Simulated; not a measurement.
**CeS under compression and expansion**

```
CELL_PARAMETERS angstrom
0.00000 2.84161 2.84161
2.84161 0.00000 2.84161
2.84161 2.84161 0.00000
ATOMIC_POSITIONS crystal
Ce 0.00000 0.00000 0.00000
S 0.50000 0.50000 0.50000
```

Structure from Materials Project entry mp-1096 (possibly hypothetical), not relaxed further.

Where the f shell is localised, expect the real compound to differ from this run without U.

Spin–orbit coupling is left out, though it moves levels of the heavy atoms by tenths of an eV or more.

Methods: DFT, PBE, all-electron LAPW, scalar-relativistic; DFT, PBE, PAW with the program's default frozen-core files, scalar-relativistic.

For LAPW: a Γ-centred 10×10×10 k mesh, Fermi–Dirac smearing of 0.03 eV, basis error target 0.25 meV/atom, no spin polarisation. PAW takes a cutoff of 420 eV at this cell. The runs share mesh, smearing and spin set-up. Plane-wave (PAW) pressures include the program's estimate of the Pulay term.

The cell above is scaled evenly, with fractional coordinates and shape held.

```tsv
V/V(cell)	V (Å³/atom)	P, LAPW (GPa)	P, PAW (GPa)	free energy over the lowest listed, PAW (meV/atom)
0.9600	22.027	4.08	4.08	11.8
0.9800	22.486	2.02	2.02	3.1
1.0000	22.945	0.18	0.18	0.0
1.0200	23.404	-1.46	-1.47	1.9
1.0400	23.863	?	?	?
```

Task: Fill in the row V/V(cell) = 1.0400.

Result: P, LAPW (GPa) = -2.93, P, PAW (GPa) = -2.94, free energy over the lowest listed, PAW (meV/atom) = 8.2.

Task: What do Birch–Murnaghan fits to the pressures give?

Result: LAPW: V0 = 22.99 Å³/atom, B0 = 86 GPa, B0′ = 4.6; PAW: V0 = 22.99 Å³/atom, B0 = 86 GPa, B0′ = 4.6.

PAW's V0 lies -0.01 % from the all-electron value and its B0 0.2 %. Symmetry fixes shape and coordinates here, so this is the relaxed modulus.

Run times: 10 timed runs behind this (inputs of 2 atoms) took 3.3 to 22 s of wall time each (median 11 s), on one thread (processor not recorded). Launch command: `dft run input.yaml --threads 1 --pin off --max-ram 3072MiB --backend cpu --events-out ev --progress --plain --runs-dir out`. The program was a development build.
